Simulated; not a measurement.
**Pa: phonons and Grüneisen parameters**

How does the lattice vibrate, and how do the modes shift with volume? Displacements sample a 2×2×2 mesh. Runs: reference run (LAPW); volume scaled by 0.985 (LAPW); volume scaled by 1.015 (LAPW); mode Grüneisen parameters (LAPW). Companion runs by PAW are cited.

Computed with an electronic-structure code (DFT PBEsol, all-electron LAPW, scalar-relativistic unless said, unless a step's input says otherwise).

2 further runs of the same task are left out: 2 that didn't finish.

## Step 1: The structure to begin with

It takes space group I4/mmm (No. 139, tetragonal). Conventional cell: a = 3.925 Å, b = 3.925 Å, c = 3.238 Å, α = 90.00°, β = 90.00°, γ = 90.00°. Pa (site symmetry 4/mmm) has 10 Pa at 3.21 to 3.24 Å as nearest neighbours.

Coordinates:

```
Pa
1.0
    -1.96250    1.96250    1.61900
     1.96250   -1.96250    1.61900
     1.96250    1.96250   -1.61900
Pa
1
Direct
  0.00000 0.00000 0.00000
```

Cartesian axes are those of the input's lattice vectors. The structure goes back to a database entry.

## Step 2: Reference run, LAPW

The input, input.yaml:

```yaml
crystal:
  lattice:
    - [-1.9625, 1.9625, 1.619]
    - [1.9625, -1.9625, 1.619]
    - [1.9625, 1.9625, -1.619]
  atoms:
    - { symbol: Pa, position: [0.0, 0.0, 0.0] }
kpoints:
  mp_grid: { grid: [18, 18, 18] }
scf:
  occupations: { method: fermi_dirac, width: 0.1 }
hamiltonian:
  xc: pbesol
  pseudopotentials: { kind: all_electron, lapw: { basis_error: 0.001 } }
phonons:
  qmesh: [2, 2, 2]
  qpath:
    path:
      - [0.0, 0.0, 0.0]
      - [0.0, 0.0, 0.5]
      - [-0.5, 0.5, 0.5]
      - [0.0, 0.0, 0.0]
      - [0.4201431133, 0.4201431133, -0.4201431133]
      - [-0.4201431133, 0.5798568867, 0.4201431133]
      - [-0.5, 0.5, 0.5]
      - [0.0, 0.0, 0.5]
      - [0.25, 0.25, 0.25]
    npoints: 6
  temperatures: { t_min: 0, t_max: 1000, t_step: 100 }
```

Command:

```console
dft run input.yaml --threads 2 --pin off --max-ram 5120MiB --backend cpu --events-out ev --progress --plain --runs-dir out
```

Standard output:

```text
LAPW: plane waves up to 7.635 Å⁻¹, error target 1.0e-3 eV per atom; small_component_spin mean_spin; Pa in spheres of 1.558 Å, 31 of its electrons in bands, Dirac shells [] (how accurate: hamiltonian.pseudopotentials.lapw.basis_error, Limitations)
band count auto-derived: 25 (N_el = 31.0; filled up to band 16; 20 by the electrons, moments and atoms)
Engine: dft
Pseudopotentials: kind: all_electron
Pseudopotential: Pa, LAPW, valence charge 31, lapw/all_electron/scalar/gaussian/Pa, Koelling and Harmon's equation, gaussian nucleus
Functional definition: PBEsol
  exchange = pbesol_x
  correlation = pbesol_c
Crystal: 2 atoms, lattice volume = 49.883 Å³
Basis set: ecut = 222.0721609275414 eV, 377 PW (Γ), FFT grids on a1, a1+a2+a3, a3, exchange–correlation at level 2
Bands: 50, of which v1, the nominal top of the filled ones, is band 31 counted from 1 (30 counted from 0)
Symmetry: 8 space group operations
k-points: 775 of 2916
Non-local potential: Pa, projectors of the file, none
Initial density: superposition of atomic densities (chi_scale 0.1, normalization cell)
Initial wavefunctions: plane waves of lowest kinetic energy (no species holds an atomic orbital)
Functional: x = pbesol(κ = 0.804, μ = 0.12345679012345678), c = pbesol(β = 0.046)
iter 1 solved again at ethr=1.40e-3 eV; its pass at ethr=1.00e-1 eV (dr2=8.71e-1 eV) is discarded
SCF iter   1: F=—  HF=-1479439.883972 eV  |F-HF|=—  |Δ(HF+E_count)|=         —  Δρ=4.50e-2  dr2=8.71e-1  ethr=1.40e-3  ⟨swp⟩=2.0  Hψ=236423  notcnv=0
preconditioner: auto → Kerker (q_TF=auto, 2.829 Å⁻¹)  [metal: Δε(μ)=0.003 eV  Ē_g=14.352 eV  σ=0.100 eV  W_gap=0.01  n_scr=20 (ndim 8)  ℏωp=24.7 eV  f_vac=0.000  D(μ)=2.63/eV (n_scr^D=26)]
iter 2 solved again at ethr=8.43e-5 eV; its pass at ethr=1.40e-3 eV (dr2=5.23e-2 eV) is discarded
SCF iter   2: F=—  HF=-1479435.707267 eV  |F-HF|=—  |Δ(HF+E_count)|=    4.18e0  Δρ=9.80e-3  dr2=5.22e-2  ethr=8.43e-5  ⟨swp⟩=2.0  Hψ=199494  notcnv=0
SCF iter   3: F=—  HF=-1479435.383107 eV  |F-HF|=—  |Δ(HF+E_count)|=   3.24e-1  Δρ=1.13e-2  dr2=6.88e-2  ethr=8.43e-5  ⟨swp⟩=3.0  Hψ=126193  notcnv=0
SCF iter   4: F=—  HF=-1479435.350013 eV  |F-HF|=—  |Δ(HF+E_count)|=         —  Δρ=3.76e-3  dr2=8.47e-3  ethr=8.43e-5  ⟨swp⟩=2.0  Hψ=110218  notcnv=0
the basis was enlarged: its passes take 352.4 KiB over the memory plan, 2 of 2 planned eigensolver slots
SCF iter   5: F=—  HF=-1479435.343007 eV  |F-HF|=—  |Δ(HF+E_count)|=   7.01e-3  Δρ=2.90e-3  dr2=5.15e-3  ethr=1.37e-5  ⟨swp⟩=2.3  Hψ=112515  notcnv=0
SCF iter   6: F=—  HF=-1479435.341521 eV  |F-HF|=—  |Δ(HF+E_count)|=   1.49e-3  Δρ=1.62e-3  dr2=1.59e-3  ethr=8.30e-6  ⟨swp⟩=2.0  Hψ=111609  notcnv=0
SCF iter   7: F=—  HF=-1479435.340383 eV  |F-HF|=—  |Δ(HF+E_count)|=   1.14e-3  Δρ=4.54e-4  dr2=1.32e-4  ethr=2.56e-6  ⟨swp⟩=2.0  Hψ=111914  notcnv=0
SCF iter   8: F=—  HF=-1479435.340262 eV  |F-HF|=—  |Δ(HF+E_count)|=   1.21e-4  Δρ=6.29e-5  dr2=3.21e-6  ethr=2.13e-7  ⟨swp⟩=2.1  Hψ=112048  notcnv=0
[... 4 lines left out ...]
SCF 1 converged in 12 iterations: F = -1479435.340262 eV  dr2 = 5.85e-12
Symmetry: 2 space group operations
k-points: 775 of 2916 (time reversal used)
Initial density: handed on by an earlier stage of this run
Initial wavefunctions: plane waves of lowest kinetic energy (no species holds an atomic orbital; no wavefunctions were taken with the density)
[... 2 lines left out ...]
preconditioner: auto → Kerker (q_TF=auto, 2.829 Å⁻¹)  [metal: Δε(μ)=0.003 eV  Ē_g=13.430 eV  σ=0.100 eV  W_gap=0.01  n_scr=20 (ndim 8)  ℏωp=24.7 eV  f_vac=0.000  D(μ)=4.90/eV (n_scr^D=68)]
[... 9 lines left out ...]
SCF 2 converged in 9 iterations: F = -1479435.340133 eV  dr2 = 6.18e-11
Symmetry: 1 space group operations
k-points: 1460 of 2916 (time reversal used)
[... 2 lines left out ...]
preconditioner: auto → Kerker (q_TF=auto, 2.829 Å⁻¹)  [metal: Δε(μ)=0.001 eV  Ē_g=13.429 eV  σ=0.100 eV  W_gap=0.00  n_scr=20 (ndim 8)  ℏωp=24.7 eV  f_vac=0.000  D(μ)=4.90/eV (n_scr^D=68)]
[... 10 lines left out ...]
SCF 3 converged in 10 iterations: F = -1479435.340097 eV  dr2 = 1.01e-11
Basis set: ecut = 222.0721609275414 eV, 373 PW (Γ), FFT grids on a1, a2, a1+a2+a3, exchange–correlation at level 2
Symmetry: 16 space group operations
k-points: 455 of 2916
[... 2 lines left out ...]
preconditioner: auto → Kerker (q_TF=auto, 2.829 Å⁻¹)  [metal: Δε(μ)=0.003 eV  Ē_g=14.378 eV  σ=0.100 eV  W_gap=0.01  n_scr=22 (ndim 8)  ℏωp=24.7 eV  f_vac=0.000  D(μ)=2.63/eV (n_scr^D=22)]
[... 4 lines left out ...]
the basis was enlarged: its passes take 352.4 KiB over the memory plan, 2 of 2 planned eigensolver slots
[... 8 lines left out ...]
SCF 4 converged in 12 iterations: F = -1479435.340262 eV  dr2 = 5.77e-12
[... 2 lines left out ...]
preconditioner: auto → Kerker (q_TF=auto, 2.829 Å⁻¹)  [metal: Δε(μ)=0.003 eV  Ē_g=13.454 eV  σ=0.100 eV  W_gap=0.01  n_scr=22 (ndim 8)  ℏωp=24.7 eV  f_vac=0.000  D(μ)=4.90/eV (n_scr^D=66)]
[... 10 lines left out ...]
SCF 5 converged in 10 iterations: F = -1479435.340160 eV  dr2 = 4.05e-11
Symmetry: 4 space group operations
k-points: 455 of 2916 (time reversal used)
[... 2 lines left out ...]
preconditioner: auto → Kerker (q_TF=auto, 2.829 Å⁻¹)  [metal: Δε(μ)=0.005 eV  Ē_g=13.455 eV  σ=0.100 eV  W_gap=0.01  n_scr=22 (ndim 8)  ℏωp=24.7 eV  f_vac=0.000  D(μ)=4.90/eV (n_scr^D=66)]
[... 8 lines left out ...]
SCF 6 converged in 8 iterations: F = -1479435.340187 eV  dr2 = 3.84e-10
Basis set: ecut = 222.0721609275414 eV, 363 PW (Γ), FFT grids on a1, a2, −a1−a2+a3, exchange–correlation at level 2
Symmetry: 32 space group operations
k-points: 275 of 2916
[... 2 lines left out ...]
preconditioner: auto → Kerker (q_TF=auto, 2.829 Å⁻¹)  [metal: Δε(μ)=0.003 eV  Ē_g=14.341 eV  σ=0.100 eV  W_gap=0.01  n_scr=18 (ndim 8)  ℏωp=24.7 eV  f_vac=0.000  D(μ)=2.63/eV (n_scr^D=26)]
[... 4 lines left out ...]
the basis was enlarged: its passes take 352.4 KiB over the memory plan, 2 of 2 planned eigensolver slots
[... 8 lines left out ...]
SCF 7 converged in 12 iterations: F = -1479435.340262 eV  dr2 = 5.77e-12
k-points: 275 of 2916 (time reversal used)
[... 2 lines left out ...]
preconditioner: auto → Kerker (q_TF=auto, 2.829 Å⁻¹)  [metal: Δε(μ)=0.005 eV  Ē_g=13.417 eV  σ=0.100 eV  W_gap=0.01  n_scr=18 (ndim 8)  ℏωp=24.7 eV  f_vac=0.000  D(μ)=4.90/eV (n_scr^D=72)]
[... 9 lines left out ...]
SCF 8 converged in 9 iterations: F = -1479435.340139 eV  dr2 = 7.55e-11
[... 1 line left out ...]
SCF iter   1: F=—  HF=-1479435.340664 eV  |F-HF|=—  |Δ(HF+E_count)|=         —  Δρ=1.18e-3  dr2=2.35e-3  ethr=3.79e-6  ⟨swp⟩=3.8  Hψ=161656  notcnv=0
preconditioner: auto → Kerker (q_TF=auto, 2.829 Å⁻¹)  [metal: Δε(μ)=0.005 eV  Ē_g=13.412 eV  σ=0.100 eV  W_gap=0.01  n_scr=18 (ndim 8)  ℏωp=24.7 eV  f_vac=0.000  D(μ)=4.90/eV (n_scr^D=72)]
SCF iter   2: F=—  HF=-1479435.340203 eV  |F-HF|=—  |Δ(HF+E_count)|=   4.61e-4  Δρ=5.34e-4  dr2=4.81e-4  ethr=3.79e-6  ⟨swp⟩=2.0  Hψ=65750  notcnv=0
SCF iter   3: F=—  HF=-1479435.340112 eV  |F-HF|=—  |Δ(HF+E_count)|=   9.12e-5  Δρ=2.13e-4  dr2=7.62e-5  ethr=7.76e-7  ⟨swp⟩=2.0  Hψ=65750  notcnv=0
iter 4 solved again at ethr=5.59e-9 eV; its pass at ethr=1.23e-7 eV (dr2=3.46e-6 eV) is discarded
SCF iter   4: F=—  HF=-1479435.340098 eV  |F-HF|=—  |Δ(HF+E_count)|=   1.37e-5  Δρ=5.47e-5  dr2=3.47e-6  ethr=5.59e-9  ⟨swp⟩=2.0  Hψ=108749  notcnv=0
SCF iter   5: F=—  HF=-1479435.340098 eV  |F-HF|=—  |Δ(HF+E_count)|=   7.26e-8  Δρ=8.95e-5  dr2=1.14e-5  ethr=5.59e-9  ⟨swp⟩=2.0  Hψ=65749  notcnv=0
SCF iter   6: F=—  HF=-1479435.340096 eV  |F-HF|=—  |Δ(HF+E_count)|=   2.43e-6  Δρ=2.58e-5  dr2=7.86e-7  ethr=5.59e-9  ⟨swp⟩=2.0  Hψ=65750  notcnv=0
SCF iter   7: F=—  HF=-1479435.340096 eV  |F-HF|=—  |Δ(HF+E_count)|=   2.63e-7  Δρ=9.99e-6  dr2=6.66e-8  ethr=1.27e-9  ⟨swp⟩=2.0  Hψ=65750  notcnv=0
SCF iter   8: F=—  HF=-1479435.340096 eV  |F-HF|=—  |Δ(HF+E_count)|=   1.21e-8  Δρ=3.24e-6  dr2=4.69e-9  ethr=1.07e-10  ⟨swp⟩=2.0  Hψ=65750  notcnv=0
SCF iter   9: F=-1479435.340096 eV  HF=-1479435.340096 eV  |F-HF|=1.16e-9  |Δ(HF+E_count)|=   1.63e-9  Δρ=7.80e-7  dr2=4.75e-10  ethr=8.57e-12 (applied; sched 7.57e-12)  ⟨swp⟩=2.0  Hψ=65750  notcnv=0
SCF 9 converged in 9 iterations: F = -1479435.340096 eV  dr2 = 4.75e-10
SCF converged after 12 iterations
Free energy (F): -1479435.340262 eV
Harris-Foulkes:  -1479435.340262 eV  (|F-HF|=1.16e-9)
Internal energy: -1479435.179605 eV  (E = F + TS)
E sigma→0 (E₀):  -1479435.259934 eV
Entropy (-TS):   -0.160656 eV (-80.328 meV/atom)
Fermi energy:    26.733348 eV
--- Per-component energies (eV) ---
  E_band       = -4028.006167
  E_kinetic    = 1774955.667200
  E_xc         = -25014.656296
  E_electrostatic = -3229376.190509  (all electrons and nuclei)
  E_smearing   = -0.160656  (= −TS)
  E_closure    = 0.000000  (closes the sum)
  E_atoms      = -1479416.945537  (free atoms, spherical and without spin; not in F)
  Σ components = -1479435.340262   (vs F -1479435.340262, Δ=0.00e0)
  Basis errors (estimates in eV, not in F): energy 1.8e-4 per atom: plane waves 1.4e-4 (7.6e-5 summed), levels above the bands 7.4e-31, relativity 9.6e-9, radial functions 3.7e-5, core shells 1.0e-7; eigenvalues (radial functions only) 3.0e-7; not estimated: angular momenta, meshes, grids; target (lapw.basis_error) 1.0e-3; muffin-tin radii Pa 1.558 Å
--- Forces (eV/Å), atoms counted from 1 ---
  atom   1  Pa    -0.00000000     0.00000000    -0.00000000
  atom   2  Pa    -0.00000000    -0.00000000    -0.00000000
  max |Σ_I F_I| component: 5.02e-30 eV/Å
--- Band table (eV; the first three rows and the last of 775) ---
  k-point 0: bands = ["-264.3864", "-264.3864", "-167.0391", "-167.0391", "-167.0391", "-167.0391", "-166.9950", "-166.9949", "-63.2568", "-63.2559", "-63.2165", "-63.2145", "-63.2061", "-63.2061", "-63.2050", "-63.2042", "-63.1930", "-63.1904", "-15.1702", "-14.5941", "6.4860", "9.0094", "9.7920", "10.2039", "10.2039", "10.6534", "22.0885", "23.2098", "24.8272", "26.4056", "26.4056", "26.6041", "26.8328", "27.3366", "27.6371", "27.6997", "28.6070", "28.6227", "28.6227", "28.8694", "28.9979", "29.1066", "29.5182", "29.5389", "29.6306", "29.9032", "29.9032", "31.8714", "34.1685", "34.3936"]
  k-point 1: bands = ["-264.3864", "-264.3864", "-167.0391", "-167.0391", "-167.0391", "-167.0391", "-166.9950", "-166.9949", "-63.2568", "-63.2559", "-63.2164", "-63.2144", "-63.2062", "-63.2060", "-63.2050", "-63.2043", "-63.1931", "-63.1904", "-15.1583", "-14.5942", "6.5241", "8.9873", "9.7452", "10.0497", "10.2111", "10.6264", "22.2724", "23.3323", "24.9002", "26.2489", "26.4008", "26.8010", "26.8086", "27.3463", "27.6253", "27.7023", "28.5971", "28.6178", "28.6190", "28.8733", "28.9902", "29.0958", "29.1972", "29.5423", "29.5730", "29.8671", "30.4418", "31.7773", "34.1049", "34.1412"]
  k-point 2: bands = ["-264.3864", "-264.3864", "-167.0391", "-167.0391", "-167.0391", "-167.0391", "-166.9950", "-166.9949", "-63.2568", "-63.2560", "-63.2162", "-63.2143", "-63.2062", "-63.2057", "-63.2050", "-63.2044", "-63.1931", "-63.1904", "-15.1239", "-14.5944", "6.6283", "8.9151", "9.6304", "9.6370", "10.2318", "10.5493", "22.7469", "23.6397", "25.1255", "26.1026", "26.3873", "26.7486", "27.0820", "27.3754", "27.5734", "27.7087", "28.5711", "28.6082", "28.6451", "28.7998", "28.8753", "28.9653", "29.0987", "29.5706", "29.5988", "29.7637", "31.2531", "31.5281", "33.3858", "34.0511"]
  k-point 774: bands = ["-264.3864", "-264.3864", "-167.0391", "-167.0391", "-167.0391", "-167.0391", "-166.9950", "-166.9950", "-63.2574", "-63.2572", "-63.2129", "-63.2122", "-63.2040", "-63.2037", "-63.2036", "-63.2035", "-63.1927", "-63.1920", "-14.5160", "-14.4826", "7.1362", "7.3715", "7.9895", "8.2676", "8.7124", "8.9382", "24.0006", "24.4330", "25.7912", "26.1185", "26.4116", "26.7491", "26.8338", "26.8615", "27.6932", "27.7121", "28.4349", "28.5612", "28.8642", "28.8906", "29.0695", "29.1169", "29.3224", "29.7251", "30.4142", "31.4255", "32.0652", "32.3381", "37.6577", "37.7633"]
--- Phonons: 6 displaced members + 3 references (amplitude of the first 0.01 Å, Σ member SCF iterations 55) ---
  ASR residual: 8.896e-5 → 0.000e0 eV/Å²; symmetrization residual: 3.350e-4 eV/Å²
  largest component of a force at the reference: 2.7e-30 eV/Å
  ASR residual per site (eV/Å²): 8.90e-5
  Γ frequencies (cm⁻¹): 0.00 0.00 0.00
--- Phonons (by wavevector): 4 wavevectors in 3 supercells ---
  supercell 1 (2 cells, vectors [1, 0, 0], [0, 2, 0], [0, 0, 1] in multiples of the cell's): 2 displaced members by 0.01 Å; free energy -1479435.340262 eV; taken off its force constants: by the sum rule 1.8e-5, by the symmetrisation 3.3e-4 eV/Å²
  symmetry images taken by strict's conditions (phonons.symmetry_images: auto; settled by no image being taken that strict refuses)
  supercell 2 (2 cells, vectors [1, 0, 0], [0, 1, 0], [0, 0, 2] in multiples of the cell's): 2 displaced members by 0.01 Å; free energy -1479435.340262 eV; taken off its force constants: by the sum rule 8.9e-5, by the symmetrisation 6.7e-16 eV/Å²; Γ matrix within 0.0e0 eV/Å² of supercell 1's
  symmetry images taken by strict's conditions (phonons.symmetry_images: auto; settled by no image being taken that strict refuses)
  supercell 3 (2 cells, vectors [0, 1, 1], [-1, -1, 0], [0, 0, 2] in multiples of the cell's): 2 displaced members by 0.01 Å; free energy -1479435.340262 eV; taken off its force constants: by the sum rule 2.4e-5, by the symmetrisation 1.8e-15 eV/Å²; Γ matrix within 0.0e0 eV/Å² of supercell 1's
  symmetry images taken by strict's conditions (phonons.symmetry_images: auto; settled by no image being taken that strict refuses)
  q = [0.0000, 0.0000, 0.0000] (star 1, supercell 1; hermiticity 0.00e0, symmetrization 0.00e0): 0.00 0.00 0.00
  q = [0.0000, 0.0000, -0.5000] (star 2, supercell 2; hermiticity 2.45e-16, symmetrization 8.77e-16): 15.41 59.37 96.43
  q = [0.0000, -0.5000, 0.0000] (star 4, supercell 1; hermiticity 2.45e-16, symmetrization 4.44e-16): 62.23 65.42 115.71
  q = [-0.5000, -0.5000, -0.5000] (star 1, supercell 3; hermiticity 2.45e-16, symmetrization 1.61e-15): 75.86 88.40 88.40
  joined force constants: q→R imaginary residual 0.00e0
  density of states and harmonic sums: on the 26×26×22 q-mesh, interpolated from the force constants of a 2×2×2 supercell (no non-analytic term)
  largest difference from the sums on the solved wave vectors: F 7.68e-2 eV, S 1.09e-4 and C_V 3.23e-5 eV/K
  zero-point energy: 0.013224 eV/cell   skipped modes (ω ≤ 0): 3   left out of the sums: 6.72e-5 of the cell's modes: C_V's classical limit lies that fraction below 3 k_B per atom; for a crystal, a wire or a layer, F and S can be off by more, and a phonons.interpolated_qmesh denser along its periods is the remedy for the sampling
```

Run time: 11 min. Hardware: 2 threads of AMD EPYC 9R45 (Zen 5), shared host; peak memory 4.5 GiB.

Wavenumbers in cm⁻¹ (negative: unstable):

| q | modes |
| --- | --- |
| Γ | 0.0 0.0 0.0 |
| N | 62.2 65.4 115.7 |
| X | 15.4 59.4 96.4 |
| M | 75.9 88.4 88.4 |

```csv
T (K),F (eV/cell),S (k_B/atom),C_V (k_B/atom)
0,0.0132,0.00,0.00
100,0.0002,3.26,2.73
200,-0.0373,5.24,2.93
300,-0.0880,6.43,2.97
400,-0.1473,7.29,2.98
500,-0.2131,7.96,2.99
600,-0.2840,8.50,2.99
700,-0.3593,8.96,2.99
800,-0.4383,9.36,3.00
900,-0.5206,9.72,3.00
1000,-0.6057,10.03,3.00
```

[end of part 1 of 2]
